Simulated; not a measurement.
**MnSe: easy axis and anisotropy energy**

All numbers below come from DFT PBE, scalar-relativistic, plane waves, PAW.

```
CELL_PARAMETERS angstrom
3.85937 0.00000 0.00000
-1.92968 3.34231 0.00000
0.00000 0.00000 5.97241
ATOMIC_POSITIONS crystal
Mn 0.00000 0.00000 0.00000
Mn 0.00000 0.00000 0.50000
Se 0.66667 0.33333 0.25000
Se 0.33333 0.66667 0.75000
```

The plane-wave cutoff is 420 eV and the Γ-centred k-mesh is 12×12×8. The occupation rule is Fermi–Dirac smearing, 0.05 eV. The list of starting moments (μB, in atom order) is 4 4 0 0 and the check for lower electronic states after the SCF is on.

The collinear run ends with site moments (μB) Mn +3.97 (×2), Se +0.07 (×2). Spin–orbit coupling is added by second variation and the force theorem on a 18×18×10 mesh; directions are Cartesian, energies count from the first, and the spread is the standard deviation over meshes with a half or a third of the points along each axis, so the figures are rough.

```tsv
direction	energy (meV/cell)	spread (meV/cell)	orbital moment Mn1 (μB)	orbital moment Mn2 (μB)
(0.00, 0.00, 1.00)	0.000	0.00	0.015	0.015
(1.00, 0.00, 0.00)	-0.968	0.20	0.027	0.027
(0.87, 0.50, 0.00)	-0.968	0.20	0.027	0.027
(0.71, 0.00, 0.71)	-0.485	0.10	0.021	0.021
```

This form isn't the usual stable structure of the compound.

Cost: 1 run of about 4.6 core-minutes, on Arm Neoverse V2 (shared hosts).